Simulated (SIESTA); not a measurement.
Runs of SIESTA 5.4.2 on Ba2Cd. The cell holds a slab with vacuum, 6 atoms: a = 4.272 Å, b = 4.272 Å, c = 26.552 Å, α = 90.00°, β = 90.00°, γ = 90.00°. 

```csv
level,potentials or basis,gap on the mesh (eV),largest force (eV/Å),work function (eV)
PBE,"PseudoDojo 0.4 standard (PBE files), DZP (energy shift 0.003 Ry; two zetas on semicore shells; d shell added on Ba)",none,0.21,1.84
PW91,"PseudoDojo 0.4 standard (PBE files), DZP (energy shift 0.003 Ry; two zetas on semicore shells; d shell added on Ba)",none,(c),1.84
LDA,"PseudoDojo 0.4 standard (LDA files), DZP (energy shift 0.003 Ry; two zetas on semicore shells; d shell added on Ba)",none,0.31,2.05
revPBE,"PseudoDojo 0.4 standard (PBE files), DZP (energy shift 0.003 Ry; two zetas on semicore shells; d shell added on Ba)",none,0.27,1.73
PBEsol,"PseudoDojo 0.4 standard (PBEsol files), DZP (energy shift 0.003 Ry; two zetas on semicore shells; d shell added on Ba)",none,(b),1.90
WC,"PseudoDojo 0.4 standard (PBEsol files), DZP (energy shift 0.003 Ry; two zetas on semicore shells; d shell added on Ba)",none,0.16,1.87
AM05,"PseudoDojo 0.4 standard (PBEsol files), DZP (energy shift 0.003 Ry; two zetas on semicore shells; d shell added on Ba)",none,0.14,(a)
RPBE,"PseudoDojo 0.4 standard (PBE files), DZP (energy shift 0.003 Ry; two zetas on semicore shells; d shell added on Ba)",none,0.30,1.70
```

Alike in all rows: task single point; no spin polarisation; cell as given; k mesh 6 × 6 × 1; smearing fermi-dirac 0.05 eV; grid cutoff 800 Ry; energy shift 0.003 Ry.

Question: Estimate the missing entries.

Answer: (a) 1.80; (b) 0.15; (c) 0.18.

Caveats: the basis of atomic orbitals isn't converged, which shifts pressures, moduli and gaps; the potentials were made for another functional, which shifts forces and pressure (some runs).

A k mesh can miss the band edges, and the runs leave out spin-orbit coupling on Ba, Cd.

A gap of «none» marks a metal or a gap under the smearing width.

Run times: 8 timed runs behind this (inputs of 6 atoms) took 2.2 to 2.8 min of wall time each (median 2.6 min), on one thread of Arm Neoverse V2. For example: LDA single point, 2.2 min; WC single point, 2.5 min; PBEsol single point, 2.6 min; revPBE single point, 2.6 min; RPBE single point, 2.8 min; AM05 single point, 2.8 min. Launch command of the longest: `siesta < Ba2Cd.fdf > Ba2Cd.out 2>&1`. Each time covers all that its run computed. The hosts were shared, so the times are rough.
